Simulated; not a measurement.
Crystal: AgI.

```
CELL_PARAMETERS angstrom
0.00000 3.08450 3.08450
3.08450 0.00000 3.08450
3.08450 3.08450 0.00000
ATOMIC_POSITIONS crystal
I 0.50000 0.50000 0.50000
Ag 0.00000 0.00000 0.00000
```

Measurements of this composition are mostly on another form, of space group No. 229.

```yaml
Program: an electronic-structure code
Task: relaxation of cell and atoms
Functional: LDA
Potentials_or_basis: all-electron LAPW, scalar-relativistic
Basis_error_allowed: 0.001 eV/atom
k_mesh: 8 × 8 × 8
Occupations: fermi-dirac, width 0.05 eV
Spin: no spin polarisation
```

At the start: volume 29.35 Å³/atom.

Problem. Where does the relaxation end?

Solution. Over 5 steps the energy falls by 69.1 meV/atom and the volume is 25.66 Å³/atom (-12.5 %); space group Fm-3m (No. 225, to 0.05 Å).

Step by step:
| step | energy change (eV) | largest force (eV/Å) | volume (Å³) |
| --- | --- | --- | --- |
| 1 | 0.0000 | 0.0000 | 58.69 |
| 2 | -0.1351 | 0.0000 | 50.39 |
| 3 | -0.1379 | 0.0000 | 51.62 |
| 4 | -0.1382 | 0.0000 | 51.33 |
| 5 | -0.1382 | 0.0000 | 51.33 |

Final structure:
```yaml
crystal:
  lattice:
    - [0.00000, 2.94970, 2.94970]
    - [2.94970, 0.00000, 2.94970]
    - [2.94970, 2.94970, 0.00000]
  atoms:
    - { symbol: I, position: [0.50000, 0.50000, 0.50000] }
    - { symbol: Ag, position: [0.00000, 0.00000, 0.00000] }
```

Time and hardware: the LDA cell relaxation behind this (2 atoms in its input) took 25 s of wall time on one thread of Arm Neoverse V1, with a peak memory of 0.32 GiB. Launch command: `dft run input.yaml --threads 1 --pin off --max-ram 3072MiB --backend cpu --events-out ev --progress --plain --runs-dir out`. The host was shared with other jobs. The program was a development build.
